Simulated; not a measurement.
Runs of the program on AlNi3. Symmetry: Pm-3m, No. 221, cubic system. The conventional cell has a = 3.523 Å, b = 3.523 Å, c = 3.523 Å, α = 90.00°, β = 90.00°, γ = 90.00°. Ni (site symmetry 4/mmm) is surrounded by 8 Ni at 2.49 Å and 4 Al at 2.49 Å. Al (site symmetry m-3m) is surrounded by 12 Ni at 2.49 Å. The cell is a database's computed one.

| task | level | cutoff (eV) | basis error allowed | pressure (GPa) | moment (μB) | V0 of scaled cells (Å³/atom) | B0 (GPa) |
| --- | --- | --- | --- | --- | --- | --- | --- |
| band structure | PBE | 286 | 0.002 eV/atom | 7.3 | 0.71 | - | - |
| single point | PBEsol | 310 | 0.001 eV/atom | -0.7 | 0.67 | - | - |
| band structure | PBEsol | 286 | 0.002 eV/atom | -0.7 | 0.67 | - | - |
| band structure | LDA | 287 | 0.002 eV/atom | (b) | 0.50 | - | - |
| band structure | r2SCAN | 286 | 0.002 eV/atom | (a) | 0.88 | - | - |
| equation of state | PBEsol | - | 0.001 eV/atom | - | - | 10.89 | 203 |
| equation of state | r2SCAN | - | 0.002 eV/atom | - | - | 10.96 | 201 |
| equation of state | LDA | - | 0.002 eV/atom | - | - | 10.53 | 221 |

Alike in all rows: potentials or basis all-electron LAPW, scalar-relativistic; spin collinear, ferromagnetic start; cell as given; k mesh 8 × 8 × 8; smearing fermi-dirac 0.05 eV.

Question: Estimate the missing entries.

Answer: (a) 0.6; (b) -7.5.

Not every run made on this cell is shown here.

Time and hardware: 8 timed runs behind this (inputs of 4 atoms) needed 17 s to 3 min of wall time each (median 40 s), on 4 threads of various Arm Neoverse processors. Among them: PBEsol single point, 17 s; PBE band structure, 31 s; LDA equation of state, 1.8 min; r2SCAN equation of state, 3 min. This isn't a like-for-like benchmark. The hosts were shared, so the times are rough. The program was a development build.
